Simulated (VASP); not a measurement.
# Find the fault: CdTe, response to an epitaxial strain

CdTe, F-43m (no. 216), 8 atoms in the cell. PBE with D3(BJ), relaxations at fixed in-plane lattice; PAW potentials Te, Cd (PBE set).

The run ends normally, but its results are wrong: D ln c / d ln a, c relaxed at each in-plane lattice -0.025 in place of -1.426 d ln c / d ln a; biaxial modulus 0.07 in place of 35.45 GPa.

The input:

INCAR:
```
SYSTEM = CdTe
ALGO = Normal
EDIFF = 1E-8
EDIFFG = -0.002
ENCUT = 400
GGA = PE
IBRION = 2
ISIF = 3
ISMEAR = 0
IVDW = 12
KPAR = 2
LASPH = .True.
LCHARG = .False.
LREAL = .False.
LWAVE = .False.
NELM = 100
NSW = 60
POTIM = 0.5
PREC = Accurate
SIGMA = 0.05
```

KPOINTS:
```
Automatic mesh
0
Gamma
  4 4 4
  0 0 0
```

POSCAR.step1:
```
CdTe
1.0
    6.4100000000      0.0000000000      0.0000000000
    0.0000000000      6.4100000000      0.0000000000
    0.0000000000      0.0000000000      6.4100000000
Te Cd
4 4
Direct
    0.2500000000      0.2500000000      0.2500000000
    0.2500000000      0.7500000000      0.7500000000
    0.7500000000      0.2500000000      0.7500000000
    0.7500000000      0.7500000000      0.2500000000
    0.0000000000      0.0000000000      0.0000000000
    0.0000000000      0.5000000000      0.5000000000
    0.5000000000      0.0000000000      0.5000000000
    0.5000000000      0.5000000000      0.0000000000
```

POSCAR.step2:
```
CdTe
1.0
    6.5047062124      0.0000000000      0.0000000000
    0.0000000000      6.5047062124      0.0000000000
    0.0000000000      0.0000000000      6.5047062124
Te Cd
4 4
Direct
    0.2500000000      0.2500000000      0.2500000000
    0.2500000000      0.7500000000      0.7500000000
    0.7500000000      0.2500000000      0.7500000000
    0.7500000000      0.7500000000      0.2500000000
    0.0000000000      0.0000000000      0.0000000000
    0.0000000000      0.5000000000      0.5000000000
    0.5000000000      0.0000000000      0.5000000000
    0.5000000000      0.5000000000      0.0000000000
```

POSCAR.step4:
```
CdTe
1.0
    6.3746120882      0.0000000000      0.0000000000
    0.0000000000      6.3746120882      0.0000000000
    0.0000000000      0.0000000000      6.5047062124
Te Cd
4 4
Direct
    0.2500000000      0.2500000000      0.2500000000
    0.2500000000      0.7500000000      0.7500000000
    0.7500000000      0.2500000000      0.7500000000
    0.7500000000      0.7500000000      0.2500000000
    0.0000000000      0.0000000000      0.0000000000
    0.0000000000      0.5000000000      0.5000000000
    0.5000000000      0.0000000000      0.5000000000
    0.5000000000      0.5000000000      0.0000000000
```

POSCAR.step6:
```
CdTe
1.0
    6.4396591503      0.0000000000      0.0000000000
    0.0000000000      6.4396591503      0.0000000000
    0.0000000000      0.0000000000      6.5047062124
Te Cd
4 4
Direct
    0.2500000000      0.2500000000      0.2500000000
    0.2500000000      0.7500000000      0.7500000000
    0.7500000000      0.2500000000      0.7500000000
    0.7500000000      0.7500000000      0.2500000000
    0.0000000000      0.0000000000      0.0000000000
    0.0000000000      0.5000000000      0.5000000000
    0.5000000000      0.0000000000      0.5000000000
    0.5000000000      0.5000000000      0.0000000000
```

POSCAR.step8:
```
CdTe
1.0
    6.5697532745      0.0000000000      0.0000000000
    0.0000000000      6.5697532745      0.0000000000
    0.0000000000      0.0000000000      6.5047062124
Te Cd
4 4
Direct
    0.2500000000      0.2500000000      0.2500000000
    0.2500000000      0.7500000000      0.7500000000
    0.7500000000      0.2500000000      0.7500000000
    0.7500000000      0.7500000000      0.2500000000
    0.0000000000      0.0000000000      0.0000000000
    0.0000000000      0.5000000000      0.5000000000
    0.5000000000      0.0000000000      0.5000000000
    0.5000000000      0.5000000000      0.0000000000
```

POSCAR.step10:
```
CdTe
1.0
    6.6348003367      0.0000000000      0.0000000000
    0.0000000000      6.6348003367      0.0000000000
    0.0000000000      0.0000000000      6.5047062124
Te Cd
4 4
Direct
    0.2500000000      0.2500000000      0.2500000000
    0.2500000000      0.7500000000      0.7500000000
    0.7500000000      0.2500000000      0.7500000000
    0.7500000000      0.7500000000      0.2500000000
    0.0000000000      0.0000000000      0.0000000000
    0.0000000000      0.5000000000      0.5000000000
    0.5000000000      0.0000000000      0.5000000000
    0.5000000000      0.5000000000      0.0000000000
```

Commands (each step's output is kept before the next begins):
```
cat potpaw_PBE.64/Te/POTCAR potpaw_PBE.64/Cd/POTCAR > POTCAR
cp POSCAR.step1 POSCAR
mpirun -np 4 vasp_std > vasp.out
# POSCAR: the relaxed cell with a and b scaled by 1
cp POSCAR.step2 POSCAR
mpirun -np 4 vasp_std > vasp.out
cp CONTCAR POSCAR
mpirun -np 4 vasp_std > vasp.out
# POSCAR: the relaxed cell with a and b scaled by 0.98
cp POSCAR.step4 POSCAR
mpirun -np 4 vasp_std > vasp.out
cp CONTCAR POSCAR
mpirun -np 4 vasp_std > vasp.out
# POSCAR: the relaxed cell with a and b scaled by 0.99
cp POSCAR.step6 POSCAR
mpirun -np 4 vasp_std > vasp.out
cp CONTCAR POSCAR
mpirun -np 4 vasp_std > vasp.out
# POSCAR: the relaxed cell with a and b scaled by 1.01
cp POSCAR.step8 POSCAR
mpirun -np 4 vasp_std > vasp.out
cp CONTCAR POSCAR
mpirun -np 4 vasp_std > vasp.out
# POSCAR: the relaxed cell with a and b scaled by 1.02
cp POSCAR.step10 POSCAR
mpirun -np 4 vasp_std > vasp.out
cp CONTCAR POSCAR
mpirun -np 4 vasp_std > vasp.out
```

## Answer

Cause: the whole cell relaxes, so the strain is gone. LATTICE_CONSTRAINTS holds the strained directions. Without it the plane relaxes along with the rest.

Changes that mend it:
```
(steps 2 and 3 and 4 and 5 and 6 and 7 and 8 and 9 and 10 and 11)
+ LATTICE_CONSTRAINTS = .FALSE. .FALSE. .TRUE.
```

The working inputs serve as the yardstick here. Their own meshes and cutoffs needn't be converged.

Time and hardware: 3 timed runs behind this needed 9.9 min to 3 h of wall time each, on 4 MPI ranks of Intel Xeon 6975P-C (Granite Rapids). For example: PBE+D3(BJ) relaxation, 3 h. The hosts were shared, so the times are rough.
